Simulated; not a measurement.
# CrAgO2: the effect of functional

Crystal: CrAgO2.

```
CELL_PARAMETERS angstrom
1.47233 0.85005 6.08661
-1.47233 0.85005 6.08661
0.00000 -1.70010 6.08661
ATOMIC_POSITIONS crystal
Ag 0.00000 0.00000 0.00000
Cr 0.50000 0.50000 0.50000
O 0.88810 0.88810 0.88810
O 0.11190 0.11190 0.11190
```

The cell isn't the ideal one: volume scaled by 0.96.

Alike in all runs:

```yaml
Program: an electronic-structure code
Task: single point
Potentials_or_basis: all-electron LAPW, scalar-relativistic
Basis_error_allowed: 0.002 eV/atom
k_mesh: 10 × 10 × 10
Occupations: fermi-dirac, width 0.05 eV
Spin: collinear spin, ferromagnetic start
Starting_moments: "[0.0, 3.0, 0.0, 0.0] μB"
```

| functional | cutoff | gap on the mesh (eV) | pressure (GPa) | largest force (eV/Å) |
| --- | --- | --- | --- | --- |
| LDA | 383 eV (chosen from the basis error) | ? | ? | ? |
| PBEsol | 384 eV (chosen from the basis error) | 0.51 | 4.0 | 0.51 |
| r2SCAN | 384 eV (chosen from the basis error) | 1.47 | 8.1 | 0.40 |

Task: What does the run with functional LDA give?

Result: gap on the mesh 0.34 eV; pressure -2.6 GPa; largest force 0.61 eV/Å.

Caveats: a cell with one magnetic atom can't hold antiferromagnetic order, which such compounds often take.

A k mesh can miss the band edges.

Wall times with 4 atoms in the input: PBEsol single point, 56 s; LDA single point, 57 s; r2SCAN single point, 89 s. They ran on 4 threads of Intel Xeon at 2.7 GHz. Launch command: `dft run input.yaml --threads 4 --pin off --max-ram 12288MiB --backend cpu --events-out ev --progress --plain --runs-dir out`. Each time covers all that its run computed. The hosts were shared, and the program was a development build.
